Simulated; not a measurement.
Level of theory: DFT PBE, scalar-relativistic, plane waves, PAW. All cells share a 420 eV cutoff and Γ-centred k meshes spaced at most about 0.3 Å⁻¹ (2π included). No spin polarisation.

These are static total energies at zero pressure.

Task: Order these relaxed structures of PbBrF by energy, lowest first, with the energy over the lowest of them.
1.

```xyz
6
Lattice="4.1575 0.0000 0.0000 0.0000 4.1575 0.0000 0.0000 0.0000 8.3973" Properties=species:S:1:pos:R:3 pbc="T T T"
Pb    0.0000    2.0787    1.5127
Pb    2.0787    0.0000    6.8846
Br    0.0000    2.0787    5.5736
Br    2.0787    0.0000    2.8237
F     2.0787    2.0787    0.0000
F     0.0000    0.0000    0.0000
```

2.

```xyz
6
Lattice="-2.2949 4.1182 4.4782 2.2949 -4.1182 4.4782 2.2949 4.1182 -4.4782" Properties=species:S:1:pos:R:3 pbc="T T T"
Pb    0.0000    4.1182    2.1003
Pb    2.2949    0.0000    2.3779
Br    0.0000    2.0369    0.0000
Br    0.0000    6.1995    0.0000
F     0.0000    0.0000    2.8130
F     0.0000    0.0000    6.1434
```

Result: 1 (0 meV/atom), 2 (150 meV/atom). Forms: cell 1 P4/nmm; cell 2 Immm. Counting Br or F atoms around Pb (for each partner element, those within 1.25 times its shortest distance or 1.15 times the sum of covalent radii, where it is the nearest in units of that sum or under 1.3; the shortest distance is added where it is long for a bond): cell 1 has Pb 8 from 2.6 Å; cell 2 has Pb 4. Origin: cell 1, reached from a cell as deposited in COD, among other starts; cell 2, invented.

No dispersion correction is applied, so the spacing and binding between layers, chains or molecules are poorly described (P4/nmm, Immm), and this can change margins and order among such cells. Spin–orbit coupling, which can matter for Pb, is left out. Cells relaxed within their symmetry can be saddle points. Some candidate types were left out of the draw beforehand, so a known form may be missing.
